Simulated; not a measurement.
# WO3: one candidate structure, part 3 of 3

Where does WO3 go from the start given, structure listed in a database for this formula (P-42_1m, No. 113)?

DFT PBE, scalar-relativistic, plane waves, PAW. Earlier steps stand in the parts before.

## (4) Full relaxation

File input.yaml:

```yaml
crystal:
  lattice:
    - [7.6706592425, 0.0, 0.0]
    - [0.0, 7.6706592425, 0.0]
    - [0.0, 0.0, 3.8954427]
  atoms:
    - { symbol: W, position: [0.7290707661, 0.2290707661, 0.0507809788] }
    - { symbol: W, position: [0.2709292339, 0.7709292339, 0.0507809788] }
    - { symbol: W, position: [0.2290707661, 0.2709292339, 0.9492190212] }
    - { symbol: W, position: [0.7709292339, 0.7290707661, 0.9492190212] }
    - { symbol: O, position: [0.7466389287, 0.2466389287, 0.5066985007] }
    - { symbol: O, position: [0.7533610713, 0.7466389287, 0.4933014993] }
    - { symbol: O, position: [0.2533610713, 0.7533610713, 0.5066985007] }
    - { symbol: O, position: [0.2466389287, 0.2533610713, 0.4933014993] }
    - { symbol: O, position: [0.5042049592, 0.751164171, 0.0047801956] }
    - { symbol: O, position: [0.0042049592, 0.748835829, 0.9952198044] }
    - { symbol: O, position: [0.751164171, 0.4957950408, 0.9952198044] }
    - { symbol: O, position: [0.4957950408, 0.248835829, 0.0047801956] }
    - { symbol: O, position: [0.248835829, 0.5042049592, 0.9952198044] }
    - { symbol: O, position: [0.748835829, 0.9957950408, 0.0047801956] }
    - { symbol: O, position: [0.251164171, 0.0042049592, 0.0047801956] }
    - { symbol: O, position: [0.9957950408, 0.251164171, 0.9952198044] }
basis:
  ecutwfc: 420
kpoints:
  mp_grid: { grid: [4, 4, 8] }
hamiltonian:
  xc: pbe
scf:
  occupations: { method: gaussian, width: 0.02 }
output:
  forces: true
  stress: true
  eigenvalues: true
  write_density: true
  write_potential: true
  elf: true
  volumetric_format: npy
relax:
  adjacent_minimum: "off"
  f_tol: 0.01
  max_steps: 80
  cell: { stress_tol: 0.05 }
```

Command:

```
$ dft run input.yaml --threads 1 --pin off --max-ram 2560MiB --backend cpu --events-out ev --progress --plain --runs-dir out
```

The log of the run:

```text
Warning: RAYON_NUM_THREADS=1 ignored (pool sized by the plan → 1); use --threads N
Engine: dft, x86_64-unknown-linux-gnu
Pseudopotentials: kind: paw
Pseudopotential: W, paw, valence charge 14, recommended cutoff 420 eV (normal), W.paw
Pseudopotential: O, paw, valence charge 6, recommended cutoff 420 eV (normal), O.paw
Functional definition: PBE
  parameter kappa = 0.804
  parameter beta = 0.06672455060314922
  exchange = pbe_x(kappa = kappa, mu = beta*pi^2/3)
  correlation = pbe_c(beta = beta)
Crystal: 16 atoms, lattice volume = 229.204 Å³
Basis set: ecut = 420 eV, 4497 PW (Γ), exchange–correlation on 108×108×54 points (8 copies of the dense FFT grid, shifted against one another)
Bands: 80, of which v1, the nominal top of the filled ones, is band 64 counted from 1 (63 counted from 0)
Symmetry: 8 space group operations
Space group: P-421m (ITA 113), of the structure as read, at distance tolerance 6.1e-5 Å
k-points: 30 of 128 (time reversal used)
Non-local potential: W, projectors of the file, l = 0: 3, l = 1: 2, l = 2: 2, l = 3: 1
Non-local potential: O, projectors of the file, l = 0: 2, l = 1: 2, l = 2: 1
PAW form: soft (Blöchl's): semilocal exchange-correlation on the pseudo side does not see the compensation charge
PAW one-centre angular grid: W, 590 points (default); XC on 64 Gauss nodes
PAW one-centre angular grid: O, 110 points (default); XC on 64 Gauss nodes
Initial density: superposition of atomic densities (neutral atoms: chi_scale 0, normalization atom), corrected by the library's trained network
Initial wavefunctions: pseudopotential atomic-orbital guess
Functional: x = pbe(κ = 0.804, μ = 0.2195149727645171), c = pbe(β = 0.06672455060314922)
SCF iter   1: F=—  HF=-48353.618611 eV  |F-HF|=—  |Δ(HF+E_count)|=         —  Δρ=2.81e-3  dr2=9.76e-3  ethr=1.77e-3  ⟨swp⟩=6.0  Hψ=9030  notcnv=0  defer=106
preconditioner: auto → Resta (q_TF=auto, 2.476 Å⁻¹)  ε∞=5.5  [insulator: Δε(μ)=1.533 eV  Ē_g=11.296 eV  σ=0.020 eV  W_gap=1.00  n_scr=70 (ndim 8)  ℏωp=24.0 eV  f_vac=0.204  D(μ)=0.00/eV (n_scr^D=0)  ε∞_Penn≈5.5]
SCF iter   2: F=—  HF=-48353.619564 eV  |F-HF|=—  |Δ(HF+E_count)|=   9.53e-4  Δρ=1.46e-3  dr2=1.87e-3  ethr=7.62e-6  ⟨swp⟩=2.0  Hψ=4628  notcnv=0  defer=302
SCF iter   3: F=—  HF=-48353.620510 eV  |F-HF|=—  |Δ(HF+E_count)|=   9.46e-4  Δρ=7.00e-4  dr2=6.42e-4  ethr=1.46e-6  ⟨swp⟩=2.3  Hψ=3469  notcnv=0  defer=302
SCF iter   4: F=—  HF=-48353.620886 eV  |F-HF|=—  |Δ(HF+E_count)|=   3.76e-4  Δρ=1.16e-4  dr2=4.42e-5  ethr=5.01e-7  ⟨swp⟩=2.1  Hψ=3062  notcnv=0  defer=302
SCF iter   5: F=—  HF=-48353.621094 eV  |F-HF|=—  |Δ(HF+E_count)|=   2.07e-4  Δρ=5.33e-5  dr2=6.71e-6  ethr=3.45e-8  ⟨swp⟩=2.1  Hψ=3826  notcnv=0  defer=302
SCF iter   6: F=—  HF=-48353.621095 eV  |F-HF|=—  |Δ(HF+E_count)|=   1.59e-6  Δρ=2.20e-5  dr2=1.31e-6  ethr=5.24e-9  ⟨swp⟩=2.0  Hψ=3154  notcnv=0  defer=302
SCF iter   7: F=—  HF=-48353.621096 eV  |F-HF|=—  |Δ(HF+E_count)|=   4.53e-7  Δρ=2.91e-5  dr2=1.67e-6  ethr=1.02e-9  ⟨swp⟩=2.0  Hψ=3441  notcnv=0  defer=302
SCF iter   8: F=—  HF=-48353.621095 eV  |F-HF|=—  |Δ(HF+E_count)|=   2.34e-7  Δρ=9.55e-6  dr2=1.92e-7  ethr=1.02e-9  ⟨swp⟩=2.0  Hψ=2965  notcnv=0  defer=302
SCF iter   9: F=-48353.621095 eV  HF=-48353.621095 eV  |F-HF|=5.60e-9  |Δ(HF+E_count)|=   1.61e-8  Δρ=1.98e-6  dr2=9.37e-9  ethr=7.81e-11  ⟨swp⟩=15.4  Hψ=17085  notcnv=0
SCF 1 converged in 9 iterations: F = -48353.621095 eV  dr2 = 9.37e-9
relax step   1: F+E_penalty+E_count = -48353.62109547 eV  Δ(F+E_penalty+E_count) = +0.000e0 eV  max|allowed force component| = 1.330e-1 eV/Å  Δτ_max = 0.0000 Å  P = +0.062 GPa  Ω = 229.204 Å³  (9 SCF iters, dr2 threshold 1.00e-7 eV, accepted)
[... from here on, the SCF cycles and remarks between the steps are left out ...]
relax step   2: F+E_penalty+E_count = -48353.62380915 eV  Δ(F+E_penalty+E_count) = -2.714e-3 eV  max|allowed force component| = 9.811e-2 eV/Å  Δτ_max = 0.0067 Å  P = -0.006 GPa  Ω = 229.228 Å³  energy of the carried Pulay correction = -9.399e-5 eV  (5 SCF iters, dr2 threshold 1.10e-6 eV, accepted)
relax step   3: F+E_penalty+E_count = -48353.62905340 eV  Δ(F+E_penalty+E_count) = -5.244e-3 eV  max|allowed force component| = 4.790e-2 eV/Å  Δτ_max = 0.0078 Å  P = -0.050 GPa  Ω = 228.929 Å³  energy of the carried Pulay correction = +1.089e-3 eV  (6 SCF iters, dr2 threshold 6.02e-7 eV, accepted)
relax step   4: F+E_penalty+E_count = -48353.63309743 eV  Δ(F+E_penalty+E_count) = -4.044e-3 eV  max|allowed force component| = 7.136e-2 eV/Å  Δτ_max = 0.0091 Å  P = +0.237 GPa  Ω = 228.564 Å³  energy of the carried Pulay correction = +2.539e-3 eV  (7 SCF iters, dr2 threshold 1.43e-7 eV, accepted)
relax step   5: F+E_penalty+E_count = -48353.63109452 eV  Δ(F+E_penalty+E_count) = +2.003e-3 eV  max|allowed force component| = 7.419e-2 eV/Å  Δτ_max = 0.0114 Å  P = -0.528 GPa  Ω = 229.234 Å³  energy of the carried Pulay correction = -1.202e-4 eV  (7 SCF iters, dr2 threshold 3.18e-7 eV, accepted)
relax step   6: F+E_penalty+E_count = -48353.63469046 eV  Δ(F+E_penalty+E_count) = -3.596e-3 eV  max|allowed force component| = 3.702e-2 eV/Å  Δτ_max = 0.0038 Å  P = -0.026 GPa  Ω = 228.809 Å³  energy of the carried Pulay correction = +1.566e-3 eV  (6 SCF iters, dr2 threshold 1.09e-6 eV, accepted)
relax step   7: F+E_penalty+E_count = -48353.63483042 eV  Δ(F+E_penalty+E_count) = -1.400e-4 eV  max|allowed force component| = 2.742e-3 eV/Å  Δτ_max = 0.0069 Å  P = -0.001 GPa  Ω = 228.973 Å³  energy of the carried Pulay correction = +9.153e-4 eV  (7 SCF iters, dr2 threshold 8.57e-8 eV, accepted)
relax step   8: F+E_penalty+E_count = -48353.63527576 eV  Δ(F+E_penalty+E_count) = -4.453e-4 eV  max|allowed force component| = 3.198e-3 eV/Å  Δτ_max = 0.0000 Å  P = -0.003 GPa  Ω = 228.973 Å³  stress off target by 7.88e-2 GPa  SCF on the basis re-selected at this cell (its energy is not comparable with the rows above)  (7 SCF iters)
relax step   9: F+E_penalty+E_count = -48353.63526381 eV  Δ(F+E_penalty+E_count) = +1.195e-5 eV  max|allowed force component| = 6.016e-4 eV/Å  Δτ_max = 0.0039 Å  P = -0.003 GPa  Ω = 229.014 Å³  energy of the carried Pulay correction = -1.733e-4 eV  (7 SCF iters, dr2 threshold 1.55e-8 eV, accepted)
relax step  10: F+E_penalty+E_count = -48353.63529430 eV  Δ(F+E_penalty+E_count) = -3.049e-5 eV  max|allowed force component| = 6.245e-4 eV/Å  Δτ_max = 0.0000 Å  P = -0.002 GPa  Ω = 229.014 Å³  stress off target by 1.75e-2 GPa  SCF on the basis re-selected at this cell (its energy is not comparable with the rows above)  (5 SCF iters)
basis re-selected at this cell: Δ(F+E_penalty+E_count) = -3.049e-5 eV, ΔP = +0.001 GPa vs the last step (what re-selecting the basis moved, of the pressure what is left beyond the Pulay correction that the steps carried, after the strain that the cell walked since its last selection, with what the two solves' SCF thresholds leave and, on support functions, any second-order correction that the steps lacked; it is no measure of the basis error at this ecutwfc). This SCF's stress stands 1.75e-2 GPa from its target on what of the cell is left free (relax.cell.stress_tol is 5.00e-2 GPa) and its largest allowed force component is 6.25e-4 eV/Å (relax.f_tol is 1.00e-2 eV/Å): within both
SCF converged after 5 iterations
Free energy (F): -48353.635294 eV
Harris-Foulkes:  -48353.635294 eV  (|F-HF|=1.53e-10)
Internal energy: -48353.635294 eV  (E = F + TS)
E sigma→0 (E₀):  -48353.635294 eV
Fermi energy:    6.246838 eV
--- Per-component energies (eV) ---
  E_band       = -1450.663574
  E_kinetic    = 3873.823994
  E_local      = -11044.565387  (includes V_loc(G=0)·N_el)
  E_nonlocal   = 567.008414
  E_hartree    = 4069.823319
  E_xc         = -1938.819501
  E_vxc        = -2064.748040  (∫ρ·V_xc dr)
  E_paw        = -36142.227929  (= ΣΔE_a)
  E_vpaw       = -921.858443  (= ΣTr[D̂ρ^β])
  E_aug_tail   = 0.029398  (compensation charges beyond the density's cutoff)
  E_ewald      = -7738.707603
  E_smearing   = -0.000000  (= −TS)
  E_closure    = 0.000000  (closes the sum)
  Σ components = -48353.635294   (vs F -48353.635294, Δ=0.00e0)
--- Forces (eV/Å), atoms counted from 1 ---
  atom   1  W     -0.00020933    -0.00020933     0.00058967
  atom   2  W      0.00020933     0.00020933     0.00058967
  atom   3  W     -0.00020933     0.00020933    -0.00058967
  atom   4  W      0.00020933    -0.00020933    -0.00058967
  atom   5  O      0.00056288     0.00056288     0.00037880
  atom   6  O     -0.00056288     0.00056288    -0.00037880
  atom   7  O     -0.00056288    -0.00056288     0.00037880
  atom   8  O      0.00056288    -0.00056288    -0.00037880
  atom   9  O      0.00062452    -0.00016936     0.00014429
  atom  10  O      0.00062452     0.00016936    -0.00014429
  atom  11  O     -0.00016936    -0.00062452    -0.00014429
  atom  12  O     -0.00062452     0.00016936     0.00014429
  atom  13  O      0.00016936     0.00062452    -0.00014429
  atom  14  O      0.00016936    -0.00062452     0.00014429
  atom  15  O     -0.00016936     0.00062452     0.00014429
  atom  16  O     -0.00062452    -0.00016936    -0.00014429
  max |Σ_I F_I| component: 9.11e-18 eV/Å
--- Stress (GPa, compression-positive) ---
       -0.011279      -0.000000       0.000000
       -0.000000      -0.011279       0.000000
        0.000000       0.000000       0.017457
  P = ⅓ Tr σ = -0.0017 GPa (-0.017 kbar)
--- Band table (eV; the first three rows and the last of 30) ---
  k-point 0: bands = ["-69.0009", "-69.0007", "-69.0007", "-69.0005", "-33.3180", "-33.3133", "-33.3133", "-33.3119", "-33.3022", "-33.2905", "-33.2905", "-33.2749", "-33.2466", "-33.2329", "-33.2329", "-33.2208", "-12.6377", "-12.3057", "-12.3057", "-11.9320", "-11.8041", "-11.7340", "-11.7289", "-11.7289", "-10.8837", "-10.8144", "-10.8137", "-10.8137", "-1.1682", "-1.0703", "-1.0703", "-0.9640", "0.2531", "1.7550", "1.7550", "1.7925", "1.9024", "2.1434", "2.1434", "2.4981", "2.8098", "2.8098", "2.9531", "2.9993", "3.0200", "3.0200", "3.0563", "3.1295", "3.1731", "3.1731", "3.3502", "3.4318", "3.8023", "4.0773", "4.0773", "4.1213", "4.1367", "4.2101", "4.2923", "4.2923", "4.4041", "4.4269", "4.4269", "5.6010", "6.8867", "7.4240", "7.4240", "7.5603", "7.5808", "9.8877", "9.8877", "10.2056", "10.3087", "10.3402", "10.3402", "10.6939", "11.0294", "11.0294", "11.0779", "11.1569"]
[... 3 lines left out ...]
--- Relaxed structure (8 steps of the walk, 8 accepted, 2 SCFs on fresh bases) ---
  F+E_penalty+E_count = -48353.63529430 eV   max|allowed force component| = 6.245e-4 eV/Å   (the final SCF, on the basis selected at the relaxed cell)
  cell:  # Å, volume = 229.0145 Å³
    - [7.626589351556338, 1.2069865944453557e-34, 0.0]
    - [1.2069865944453557e-34, 7.626589351556338, -1.2069865944453557e-34]
    - [0.0, -6.129521556999369e-35, 3.9373334849639288]
  atoms:
    - { symbol: W, position: [0.7315405630765505, 0.23154056307655063, 0.05839864863735335] }
    - { symbol: W, position: [0.26845943692344926, 0.7684594369234494, 0.05839864863735335] }
    - { symbol: W, position: [0.23154056307655063, 0.26845943692344926, 0.9416013513626466] }
    - { symbol: W, position: [0.7684594369234494, 0.7315405630765505, 0.9416013513626466] }
    - { symbol: O, position: [0.7439669017723358, 0.2439669017723359, 0.5071102997572158] }
    - { symbol: O, position: [0.7560330982276641, 0.7439669017723358, 0.49288970024278406] }
    - { symbol: O, position: [0.25603309822766407, 0.7560330982276641, 0.5071102997572158] }
    - { symbol: O, position: [0.2439669017723359, 0.25603309822766407, 0.49288970024278406] }
    - { symbol: O, position: [0.505065863401177, 0.7508685385291778, 0.004742307693003801] }
    - { symbol: O, position: [0.005065863401177035, 0.7491314614708219, 0.995257692306996] }
    - { symbol: O, position: [0.7508685385291778, 0.4949341365988229, 0.995257692306996] }
    - { symbol: O, position: [0.4949341365988229, 0.24913146147082207, 0.004742307693003801] }
    - { symbol: O, position: [0.24913146147082207, 0.505065863401177, 0.995257692306996] }
    - { symbol: O, position: [0.7491314614708219, 0.994934136598823, 0.004742307693003801] }
    - { symbol: O, position: [0.2508685385291779, 0.005065863401177035, 0.004742307693003801] }
    - { symbol: O, position: [0.994934136598823, 0.2508685385291779, 0.995257692306996] }
```

Run time: 4.8 min. Hardware: 1 thread of Intel Xeon 6975P-C (Granite Rapids), shared host; peak memory 0.71 GiB.

The steps of the relaxation:

```csv
step,E - E(step 1) (eV/cell),largest force component (eV/Å),pressure (GPa),volume (Å³)
1,0.0000,0.1330,0.06,229.20
2,-0.0027,0.0981,-0.01,229.23
3,-0.0080,0.0479,-0.05,228.93
4,-0.0120,0.0714,0.24,228.56
5,-0.0100,0.0742,-0.53,229.23
6,-0.0136,0.0370,-0.03,228.81
7,-0.0137,0.0027,0.00,228.97
8,-0.0142,0.0032,0.00,228.97
9,-0.0142,0.0006,0.00,229.01
10,-0.0142,0.0006,0.00,229.01
```

Step 1 is the start. Steps 8, 10 each repeat the geometry before them on a plane-wave basis chosen anew, so the energy can jump there without any move.

|  | before | after | change |
| --- | --- | --- | --- |
| a (Å) | 7.671 | 7.627 | -0.6 % |
| b (Å) | 7.671 | 7.627 | -0.6 % |
| c (Å) | 3.895 | 3.937 | +1.1 % |
| volume (Å³/atom) | 14.33 | 14.31 | -0.1 % |
| shortest distance (Å) | 1.786 | 1.772 | -0.8 % |
| space group (0.01 Å) | P-42_1m | P-42_1m | same |

The run keeps the 8 symmetry operations of the start, so it could not have lowered the symmetry.

Density in a lattice plane of the grid's cell (edges 7.63 and 3.94 Å, at 0.249 of the third edge), which holds W and O.

Ten even steps from '0' (0.01 e/Å³) to '9' (7.51 e/Å³):
```
631256662013531023420014
100024420000000000000000
000001110000000001100000
000014530000000014631000
000027961000000027961000
000014630000000014531000
000001100000000001110000
000000000000100024420000
531023420014531256662013
962257651127962256652127
```
Columns run along the first of these edges and rows up along the second, over one cell in 24 and 10 even steps from the bottom left corner. Atoms in the plane (fractional): W at (0.73, 0.06), W at (0.23, 0.94), O at (0.74, 0.51), O at (0.24, 0.49), O at (0.49, 0.00), O at (0.99, 1.00).

ELF in the same plane.

Ten even steps from '0' (0.00) to '9' (0.83):
```
896484485399998368862499
984268762158984111111169
421234443102310158984002
001699899500001699999400
003897389720003896389710
001699999400001699899510
310158984102421234443102
985111110169984267762158
998258862499896484385299
377375585497377485485497
```
Columns run along the first of these edges and rows up along the second, over one cell in 24 and 10 even steps from the bottom left corner. Atoms in the plane (fractional): W at (0.73, 0.06), W at (0.23, 0.94), O at (0.74, 0.51), O at (0.24, 0.49), O at (0.49, 0.00), O at (0.99, 1.00).

Both are smooth fields of the valence electrons: close to the nuclei they are not physical.

The highest ELF values outside the cores: 0.85 in the shell around O, 0.6 Å from O; 0.84 beside O, off the lines to its neighbours, 0.6 Å from O; 0.82 on the O–W line, 0.7 Å from O.

## (5) Results

The summary covers parts 1 to 3. Changes of volume or cell count from the first structure of part 1.

Formation energies count from the elements, computed with the same settings in runs not shown here.

```
                          quantity                                                                      value
                              cell  a = 7.627 Å, b = 7.627 Å, c = 3.937 Å, α = 90.00°, β = 90.00°, γ = 90.00°
                       space group                                                          P-42_1m (No. 113)
                            volume                                                              14.31 Å³/atom
                   gap on the mesh                                                                    1.28 eV
formation energy from the elements                                                             -2.170 eV/atom
```

The space group stayed P-42_1m, and from the first guess the volume went from 14.46 to 14.31 Å³/atom. With -2.17 eV/atom it lies under the elements, which doesn't yet make it stable against other compounds of them. Spin-orbit coupling is left out, which matters for the bands of W.

These are semilocal Kohn-Sham gaps, which aren't the measured quantity. Such gaps usually fall short of the measured ones.
